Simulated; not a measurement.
# AlAg: strain energy, fitted

AlAg, P-6m2, a = 2.972 Å, c = 4.426 Å. The structure is a Materials Project entry; whether it is the stable form wasn't checked. The program: PBE, PAW, 420 eV, Γ-centred 18×18×10 mesh on 2 atoms, Gaussian smearing 0.10 eV; no spin polarisation. Series: equal strain along all axes, cell held, atoms fixed by symmetry; x is the strain in per cent. y is the free energy over the unstrained cell, V0 = 16.933 Å³/atom.

```tsv
x (%)	y (meV/atom)
-3.0	?
-2.0	18.95
-1.0	4.54
0.0	0.00
1.0	4.14
2.0	15.85
3.0	34.18
```

Task: Fit y = c2 x² + c3 x³ to the other rows, turn c2 into a modulus, and predict the missing energy.

Result: Least squares on the rows shown. y = 4.3573 x² − 0.18763 x³. In eV per unit strain² c2 is 43.57; the stiffness is B for this strain (E = 9/2 B V0 ε², shape held): 2 × 43.57 × 160.2 / (9 × 16.933) = 92 GPa. At x = -3.0 the fit asked for gives 44.28 meV/atom. The run gave 44.50 meV/atom, so the fit is 0.22 meV/atom too low, 0.49 % of the span of the series, against an rms of 0.04 meV/atom on the fitted rows. The row lies outside the fitted range. With a term in x⁴ added, a fit to the same known rows predicts 44.64 meV/atom, a smaller miss on the other side.

Run times: 7 of the runs behind this (PBE single point; inputs of 2 atoms) took 9.4 to 14 s of wall time each (median 11 s), on one thread (processor not recorded). The program was a development build.
